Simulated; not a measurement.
Debugging an all-electron equation of state of HRh, space group Fm-3m (the Python package of the program (0.2.0)).

`hrh.py`:
```python
import dft as az
from ase.eos import EquationOfState
from ase.units import GPa
import numpy as np

vectors0 = np.array([
    [0.0, 2.012479, 2.012479],
    [2.012479, 0.0, 2.012479],
    [2.012479, 2.012479, 0.0],
])
sites = [
    ('H', (0.5, 0.5, 0.5)),
    ('Rh', (0.0, 0.0, 0.0)),
]


def on_lattice(cell):
    crystal = az.Crystal(lattice=az.Lattice.of(cell))
    for symbol, position in sites:
        crystal = crystal.atom(symbol, position)
    return crystal


def main() -> None:
    volumes, energies = [], []
    for scale in np.linspace(0.92, 1.08, 5):
        cell = vectors0 * scale ** (1 / 3)
        job = (
            on_lattice(cell)
            .functional(az.Functional.PBESOL)
            .occupations(az.OccupationsMethod.COLD, width=0.1)
            .kpoints(12, 12, 12)
            .pseudopotentials('all_electron', lapw=True)
        )
        rep = job.run(threads=1, pin='off').report
        volumes.append(abs(np.linalg.det(cell)) / len(sites))
        energies.append(rep['free_energy_ev'] / len(sites))
        print(f'{scale:.3f} {volumes[-1]:9.4f} A^3/atom {energies[-1]:16.5f} eV/atom  (estimated basis error {1000 * rep["lapw_basis_errors"]["total_ev_per_atom"]:.2f} meV/atom)')
    v0, e0, bulk = EquationOfState(volumes, energies, eos='birchmurnaghan').fit()
    print(f'V0 = {v0:.4f} A^3/atom, B0 = {bulk / GPa:.1f} GPa')


if __name__ == '__main__':
    main()
```

```console
$ python hrh.py
Traceback (most recent call last):
  File "hrh.py", line 44, in <module>
    main()
    ~~~~^^
  File "hrh.py", line 30, in main
    .functional(az.Functional.PBESOL)
     ^^^^^^^^^^
AttributeError: 'Crystal' object has no attribute 'functional'
```

Why does it end like this?

The fault: settings are called on the crystal, without .calculation(). The change:

```diff
--- before
+++ after
@@ -28,3 +28,3 @@
         job = (
-            on_lattice(cell)
+            on_lattice(cell).calculation()
             .functional(az.Functional.PBESOL)
```

The mended script runs so:

Running `python hrh.py` prints:
```text
0.920    7.4986 A^3/atom     -65069.40009 eV/atom  (estimated basis error 0.08 meV/atom)
0.960    7.8247 A^3/atom     -65069.42046 eV/atom  (estimated basis error 0.08 meV/atom)
1.000    8.1507 A^3/atom     -65069.41721 eV/atom  (estimated basis error 0.08 meV/atom)
1.040    8.4767 A^3/atom     -65069.39533 eV/atom  (estimated basis error 0.08 meV/atom)
1.080    8.8027 A^3/atom     -65069.35880 eV/atom  (estimated basis error 0.08 meV/atom)
V0 = 7.9346 A^3/atom, B0 = 259.4 GPa
```

Notes:
- All-electron totals depend on functional, relativistic treatment and basis; only differences at equal settings carry meaning.
- Spin is left out of this run.
- The mesh is modest for a metal, so energies can be off by several to tens of meV an atom and pressures by half a GPa or more; differences at equal mesh fare better.
- The structure comes from a database of computed cells and needn't be a stable or known phase.
- Hardware and time: 42 s on 1 thread of Arm Neoverse V2, on a shared host, peak memory 0.4 GiB.
